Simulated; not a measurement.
A plane-wave DFT run (scalar-relativistic PAW potentials unless the input names others): input and command.

```yaml
crystal:
  lattice:
    - [5.806755971, 0.0, 0.0]
    - [-2.9033779855, 5.0287981845, 0.0]
    - [0.0, 0.0, 5.6287804619]
  atoms:
    - { symbol: Ti, position: [0.6666666667, 0.3333333333, 0.0], spin: 0.83 }
    - { symbol: Ti, position: [0.3333333333, 0.6666666667, 0.0], spin: 0.83 }
    - { symbol: Cl, position: [0.6634385659, 0.6634385659, 0.7536380258] }
    - { symbol: Cl, position: [0.3365614341, 0.3365614341, 0.2463619742] }
    - { symbol: Cl, position: [0.0, 0.3365614341, 0.7536380258] }
    - { symbol: Cl, position: [0.3365614341, 0.0, 0.7536380258] }
    - { symbol: Cl, position: [0.6634385659, 0.0, 0.2463619742] }
    - { symbol: Cl, position: [0.0, 0.6634385659, 0.2463619742] }
basis:
  ecutwfc: 420
kpoints:
  mp_grid: { grid: [6, 6, 6] }
hamiltonian:
  xc: pbe
  dispersion: d3bj
scf:
  max_iter: 50
output:
  forces: true
  eigenvalues: true
  stress: true
magnetization:
  spin_polarized: true
relax:
  adjacent_minimum: "off"
  f_tol: 0.01
  max_steps: 30
  cell: { stress_tol: 0.1, fix: [volume] }
```

```bash
dft run input.yaml --threads 2 --pin off --max-ram 5120MiB --backend cpu --events-out ev --progress --plain --runs-dir out
```

Problem. What is wrong with this input?

Solution. The program refuses it, because of no occupation method (scf.occupations: {"method": "gaussian", "width": 0.1} → not typed). With the sound run's settings it is accepted.

Abridged log:
```
Error: YAML parse error: `scf.occupations.method` is required: fixed only where the cell keeps a band gap throughout the run, explicit beside scf.occupations.values (under evaluate: without them), else a smearing such as fermi_dirac (scf.occupations.width is optional; its entry in the input reference gives the default)
```